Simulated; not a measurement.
## CaTiO₃, space group Cmmm: a calculation of the elastic constants, step by step

Computed with the program's Python interface.

The script reads `POSCAR_catio3`:
```text
CaTiO3
1.0
   2.65100000   -2.68300000    0.00000000
   2.65100000    2.68300000    0.00000000
   0.00000000    0.00000000    3.77700000
Ca Ti O
1 1 3
Direct
   0.50000000    0.50000000    0.00000000
   0.00000000    0.00000000    0.50000000
   0.00000000    0.00000000    0.00000000
   0.00000000    0.50000000    0.50000000
   0.50000000    0.00000000    0.50000000
```

At the Python prompt:
```pycon
>>> import warnings
>>> import dft
>>> from ase.io import read
>>> import numpy as np
>>> FILLING = "fixed"
>>> FUNCTIONAL = "pbesol"
>>> MESH = (6, 6, 6)
>>> warnings.simplefilter("ignore", dft.DeckWarning)
>>> atoms = read("POSCAR_catio3", format="vasp")
>>> catio3 = dft.Crystal.from_ase(atoms)
>>> model = catio3.calculation()
>>> model = model.occupations(FILLING).basis(19 * dft.Ha)
>>> model = model.pseudopotentials("paw").functional(FUNCTIONAL)
>>> model = model.kpoints(*MESH)
>>> done = model.elastic("relaxed-ion", amplitude=0.003).run()
>>> elastic = done.elastic
>>> print("C_ij (GPa), Voigt order xx yy zz yz xz xy")
C_ij (GPa), Voigt order xx yy zz yz xz xy
>>> for row in elastic.c_gpa:
...     print(" ".join(f"{value:8.1f}" for value in row))
...
   400.3    189.6    128.3      0.0      0.0      0.0
   187.1    397.8    124.0      0.0      0.0      0.0
   126.6    124.9    456.2      0.0      0.0      0.0
     0.0      0.0      0.0    104.7      0.0      0.0
     0.0      0.0      0.0      0.0    105.9      0.0
     0.0      0.0      0.0      0.0      0.0    167.3
>>> print("smallest eigenvalue of C:", round(elastic.stability.min_eigenvalue_gpa, 1), "GPa; tensor positive definite:", elastic.stability.min_eigenvalue_gpa > 0)
smallest eigenvalue of C: 104.7 GPa; tensor positive definite: True
>>> # averaged moduli need a positive definite tensor
>>> if elastic.stability.min_eigenvalue_gpa > 0:
...     m = elastic.moduli
...     anisotropy = 5 * m.g_voigt_gpa / m.g_reuss_gpa + m.k_voigt_gpa / m.k_reuss_gpa - 6
...     print(f"Voigt K {m.k_voigt_gpa:.1f} G {m.g_voigt_gpa:.1f}; Reuss K {m.k_reuss_gpa:.1f} G {m.g_reuss_gpa:.1f}; universal anisotropy index {anisotropy:.3f}")
...     S = np.linalg.inv(elastic.c_gpa)
...     print("Young modulus along x, y, z (GPa):", np.round(1 / np.diag(S)[:3], 1))
...     print("linear compressibility along x, y, z (1/TPa):", np.round(1000 * S[:3, :3].sum(axis=1), 2))
...
Voigt K 237.2 G 129.9; Reuss K 237.2 G 123.5; universal anisotropy index 0.257
Young modulus along x, y, z (GPa): [299.9 299.2 402.2]
linear compressibility along x, y, z (1/TPa): [1.37 1.43 1.42]
```

Caveats:
- Spin is left out of this run.
- With fixed filling the reported Fermi level is the top filled level among the k-points of the SCF.
- A positive definite tensor excludes instabilities under uniform strain alone; phonons elsewhere in the zone can still be imaginary.
- The cell stands under an uneven stress, so these stress-strain coefficients aren't symmetric, and eigenvalues smaller than that stress decide nothing.
- At these settings the cell as given stands under about 11 GPa, so it isn't at this functional's equilibrium volume.
- The structure is a deposited one; some such entries were measured under pressure or heat, so a shift against it needn't be the functional's error alone.
- The constants belong to the cell that was strained; where it wasn't relaxed first it may be under stress.
- Finished in 2.2 min on 1 thread of Arm Neoverse V2 (shared host), peak memory 0.57 GiB.

(A comment or docstring line of the script was reworded after the run, the code is as it ran.)
